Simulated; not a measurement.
Structure: a 4-atom cell of Li3Bi (Fm-3m) from a materials database, at its r2SCAN minimum. It is cubic, Fm-3m (No. 225); conventional cell a = 6.701 Å, 18.81 Å³ an atom. Li is surrounded by 4 Li at 2.90 Å and 4 Bi at 2.90 Å; Li is surrounded by 8 Li at 2.90 Å and 6 Bi at 3.35 Å; Bi is surrounded by 14 Li at 2.90–3.35 Å.

```
Li Bi
1.0
     0.00000    3.35069    3.35069
     3.35069    0.00000    3.35069
     3.35069    3.35069    0.00000
Li Bi
3 1
Direct
  0.75000 0.75000 0.75000
  0.50000 0.50000 0.50000
  0.25000 0.25000 0.25000
  0.00000 0.00000 0.00000
```

4 runs of a plane-wave code on this cell differ in the functional (and in the settings that go with it). Levels are in eV from each run's valence top; v1 is the last filled band, c1 the first empty one.

Run A, mean stress -2.1 GPa (compression positive):
```tsv
point	v2	v1	c1	c2
Γ	-0.01	-0.01	0.99	2.92
X	-2.18	-2.18	0.42	2.95
U	-2.95	-1.80	1.20	4.13
L	-0.67	-0.67	1.61	2.14
```

Run B, mean stress +0.1 GPa (compression positive):
```tsv
point	v2	v1	c1	c2
Γ	-0.02	-0.02	1.31	3.27
X	-2.28	-2.28	0.66	3.22
U	-3.11	-1.88	1.49	4.48
L	-0.70	-0.70	1.94	2.46
```

Run C, mean stress -0.4 GPa (compression positive):
```tsv
point	v2	v1	c1	c2
Γ	-0.03	-0.03	2.16	4.12
X	-2.46	-2.46	1.40	4.06
U	-3.37	-2.03	2.28	5.41
L	-0.75	-0.75	2.80	3.29
```

Run D, mean stress +2.2 GPa (compression positive):
```tsv
point	v2	v1	c1	c2
Γ	-0.04	-0.04	6.74	8.33
X	-2.99	-2.99	5.30	8.23
U	-4.14	-2.43	6.34	9.93
L	-0.91	-0.91	7.20	7.43
```

Q: Match the runs to LDA, DDH-PBE0, PBE0, Hartree-Fock.

A: A is LDA, B is DDH-PBE0, C is PBE0, D is Hartree-Fock. In order of the gap: LDA 0.42, DDH-PBE0 0.66, PBE0 1.40, Hartree-Fock 5.30 eV.

The values are computed, spin-unpolarised, and not measurements.

Spin-orbit coupling is left out; in compounds of Pb, Bi, Tl or Hg it can lower a gap by up to about 1 eV, split its edges or invert the bands.

The stress of a hybrid is loosely converged in these runs.

The meshes of the hybrids are coarse, so their gaps aren't converged to the digits shown.

Cost: 8 timed runs behind this (inputs of 4 atoms) took 1.2 to 51 s of wall time each (median 14 s), on 2 threads of Arm Neoverse V1. Among them: LDA single point, 1.2 s; PBE band structure, 1.9 s; PBE relaxation, 2.8 s; r2SCAN relaxation, 6.6 s; PBE0 single point, 42 s. Launch command: `dft run input.yaml --threads 2 --pin off --max-ram 2211MiB --backend cpu --events-out ev --progress --plain --runs-dir out`. This isn't a like-for-like benchmark. The hosts were shared, so the times are rough. The program was a development build.
